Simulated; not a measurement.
# A series in volume per atom on SiO₂

Periodic Kohn-Sham DFT of a crystal at fixed atoms; pressure and stress are positive in compression; the energy is the free energy less that of spherical unpolarised free atoms; site moments are those in the method's own spheres, positive along +z. The results are calculated, by an electronic-structure code.

Cell of the first row (space group I-42d, No. 122):
```
CELL_PARAMETERS angstrom
-2.32560 2.32560 3.66760
2.32560 -2.32560 3.66760
2.32560 2.32560 -3.66760
ATOMIC_POSITIONS crystal
Si 0.00000 0.00000 0.00000
Si 0.75000 0.25000 0.50000
O 0.99838 0.62500 0.87338
O 0.37500 0.24838 0.37338
O 0.75162 0.12500 0.12662
O 0.87500 0.00162 0.62662
```

Settings of every row: method all-electron LAPW; functional PBE; relativity scalar; k mesh 7x7x7; filling fermi-dirac; smearing width 0.03 eV; basis error target 1 meV/atom; nucleus gaussian.

Atom start moment: 0 on all atoms.

| row | volume per atom (Å³) | energy less free atoms (eV/atom) | pressure (GPa) |
| --- | --- | --- | --- |
| 1 | 13.224 | -7.8653 | 15.745 |
| 2 | 13.505 | ? | ? |
| 3 | 13.786 | -7.9051 | 7.186 |
| 4 | 13.927 | -7.9105 | 5.302 |
| 5 | 14.068 | -7.9144 | 3.51 |
| 6 | 14.208 | -7.9167 | 1.806 |
| 7 | 14.349 | -7.9176 | 0.186 |
| 8 | 14.63 | -7.9152 | -2.819 |
| 9 | 14.912 | -7.9078 | -5.535 |

Question: what energy less free atoms and pressure should row 2 give?

Worked fit of energy less free atoms. Take u = (V_r/V)^(2/3) − 1 with V_r = 14.138 Å³ an atom, which is twice the finite (Eulerian) strain; such expansions in the strain, on which the Birch-Murnaghan equation of state is built, carry the rest volume and the bulk modulus. The shown rows have u = 0.04556, 0.01695, 0.01007, 0.00331, -0.00329, -0.00983, -0.02255, -0.03491. Least squares give energy less free atoms = −7.91575 + 0.351 × u + 16.593 × u² eV/atom; a straight line predicts inner rows, each left out in turn, worse (root mean square 0.0085 against 4.4e-05 eV/atom). The rows lie off it by 0.0000, -0.0001, 0.0000, 0.0000, 0.0000, 0.0000, 0.0000, 0.0000. Its lowest point lies at u = -0.0106, or V = 14.37 Å³ an atom, and the curvature there gives the bulk modulus at fixed shape and fractions, B = (4/9)(1 + u)² E″(u)/V = 161 GPa. Letting shape and atoms relax would as a rule lower it, by much in layered, chain or molecular crystals. The withheld row has u = 0.03101, so the fit gives −7.91575 + 0.351 × (0.03101) + 16.593 × (0.03101)² = -7.8889 eV/atom.

The calculation gave -7.8889 eV/atom. The fit meets it to the printed digit.

Worked fit of pressure. Take u = (V_r/V)^(2/3) − 1 with V_r = 14.138 Å³ an atom, which is twice the finite (Eulerian) strain; such expansions in the strain, on which the Birch-Murnaghan equation of state is built, carry the rest volume and the bulk modulus. The shown rows have u = 0.04556, 0.01695, 0.01007, 0.00331, -0.00329, -0.00983, -0.02255, -0.03491. Least squares give pressure = 2.6454 + 257.313 × u + 661.57 × u² GPa; a straight line predicts inner rows, each left out in turn, worse (root mean square 0.34 against 0.0073 GPa). The rows lie off it by 0.003, -0.011, -0.002, 0.006, 0.000, 0.006, 0.002, -0.004 (root mean square 0.0053 GPa). The pressure vanishes at u = -0.0106, or V = 14.37 Å³ an atom, and there the bulk modulus at fixed shape and fractions is B = −V dP/dV = (2/3)(1 + u) dP/du = 161 GPa. Letting shape and atoms relax would as a rule lower it, by much in layered, chain or molecular crystals. The withheld row has u = 0.03101, so the fit gives 2.6454 + 257.313 × (0.03101) + 661.57 × (0.03101)² = 11.261 GPa.

The calculation gave 11.25 GPa. The fit lies 0.011 GPa (0.052 % of the column's range) above it; its largest miss of a shown row is 0.011 GPa.

Time and hardware: 9 timed runs behind this (inputs of 6 atoms) took 72 s to 2.9 min of wall time each (median 1.8 min), on 2 threads of Arm Neoverse V1 or Intel Xeon Platinum 8223CL (Skylake/Cascade Lake). Launch command: `dft run input.yaml --threads 2 --pin off --max-ram 6144MiB --backend cpu --events-out ev --progress --plain --runs-dir out`. The hosts were shared, and the program was a development build.
